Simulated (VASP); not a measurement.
A run of VASP 6.6.1 is set up as follows.

File POSCAR:

```
TaSe2
1.0
    3.5098476785      0.0000000000      0.0000000000
   -1.7549238393      3.0396172530      0.0000000000
    0.0000000000      0.0000000000      6.5995988500
Ta Se
1 2
Direct
    0.0000000000      0.0000000000      0.0000000000
    0.3333333333      0.6666666667      0.2466072700
    0.6666666667      0.3333333333      0.7533927300
```

The input INCAR.step1:

```
SYSTEM = TaSe2
  ALGO = Normal
  EDIFF = 1E-6
  ENCUT = 520
  GGA = 91
  ISIF = 2
  ISMEAR = -1
  LASPH = .True.
  LCHARG = .True.
  LMAXMIX = 4
  LREAL = .False.
  LWAVE = .False.
  NBANDS = 18
  NELM = 100
  PREC = Accurate
  SIGMA = 0.05
```

KPOINTS.step1

```
k-points
0
Gamma
  9 9 4
  0 0 0
```

The input INCAR.step2:

```
SYSTEM = TaSe2
  ALGO = Normal
  EDIFF = 1E-6
  ENCUT = 520
  GGA = 91
  ICHARG = 11
  ISIF = 2
  ISMEAR = 0
  LASPH = .True.
  LCHARG = .False.
  LMAXMIX = 4
  LREAL = .False.
  LWAVE = .False.
  NBANDS = 18
  NELM = 100
  PREC = Accurate
  SIGMA = 0.05
```

File KPOINTS.step2:

```
path GMKGALHA,LM,KH
10
line-mode
reciprocal
 0.0000000000  0.0000000000  0.0000000000  G
 0.5000000000  0.0000000000  0.0000000000  M

 0.5000000000  0.0000000000  0.0000000000  M
 0.3333333333  0.3333333333  0.0000000000  K

 0.3333333333  0.3333333333  0.0000000000  K
 0.0000000000  0.0000000000  0.0000000000  G

 0.0000000000  0.0000000000  0.0000000000  G
 0.0000000000  0.0000000000  0.5000000000  A

 0.0000000000  0.0000000000  0.5000000000  A
 0.5000000000  0.0000000000  0.5000000000  L

 0.5000000000  0.0000000000  0.5000000000  L
 0.3333333333  0.3333333333  0.5000000000  H

 0.3333333333  0.3333333333  0.5000000000  H
 0.0000000000  0.0000000000  0.5000000000  A

 0.5000000000  0.0000000000  0.5000000000  L
 0.5000000000  0.0000000000  0.0000000000  M

 0.3333333333  0.3333333333  0.0000000000  K
 0.3333333333  0.3333333333  0.5000000000  H
```

Potentials or basis: VASP PAW PBE potentials, release 64 (Ta_pv, Se).

Command:

```sh
$ cat potpaw_PBE.64/Ta_pv/POTCAR potpaw_PBE.64/Se/POTCAR > POTCAR
$ cp INCAR.step1 INCAR
$ cp KPOINTS.step1 KPOINTS
$ mpirun -np 1 vasp_std > vasp.out
$ cp INCAR.step2 INCAR
$ cp KPOINTS.step2 KPOINTS
$ mpirun -np 1 vasp_std > vasp.out
```

**Question.** Estimate the band gap along the path.

**Answer.** None (metal or under the smearing width).

Levels at the corners of the path, in eV from the Fermi level:
```tsv
point	band 8	band 9	band 10	band 11	band 12	band 13	band 14	band 15
Γ	-3.23	-1.30	-0.13	-0.13	-0.04	0.14	0.14	3.88
M	-3.96	-3.31	-3.01	-1.65	-0.86	2.06	2.57	3.71
M	-3.96	-3.31	-3.01	-1.65	-0.86	2.06	2.57	3.71
K	-4.82	-3.38	-3.38	-3.07	1.23	1.77	1.77	3.58
K	-4.82	-3.38	-3.38	-3.07	1.23	1.77	1.77	3.58
Γ	-3.23	-1.30	-0.13	-0.13	-0.04	0.14	0.14	3.88
Γ	-3.23	-1.30	-0.13	-0.13	-0.04	0.14	0.14	3.88
A	-3.22	-3.17	-0.22	-0.22	0.13	0.13	0.71	4.10
A	-3.22	-3.17	-0.22	-0.22	0.13	0.13	0.71	4.10
L	-3.94	-3.39	-2.15	-1.46	-1.15	2.06	2.56	4.10
L	-3.94	-3.39	-2.15	-1.46	-1.15	2.06	2.56	4.10
H	-4.88	-3.44	-3.22	-3.22	1.25	1.25	1.25	4.45
H	-4.88	-3.44	-3.22	-3.22	1.25	1.25	1.25	4.45
A	-3.22	-3.17	-0.22	-0.22	0.13	0.13	0.71	4.10
L	-3.94	-3.39	-2.15	-1.46	-1.15	2.06	2.56	4.10
M	-3.96	-3.31	-3.01	-1.65	-0.86	2.06	2.57	3.71
K	-4.82	-3.38	-3.38	-3.07	1.23	1.77	1.77	3.58
H	-4.88	-3.44	-3.22	-3.22	1.25	1.25	1.25	4.45
```

Caveat: the log is that of the step along the path at fixed density, whose energy, stress, charges and moments have no meaning; spin-orbit coupling is left out, which moves the levels of the heavy elements.

Timing: the PW91 band structure behind this (3 atoms in its input) took 1.8 min (wall time) on one MPI rank of Intel Xeon Platinum 8259CL (Skylake/Cascade Lake). The host was shared, so the time is rough.
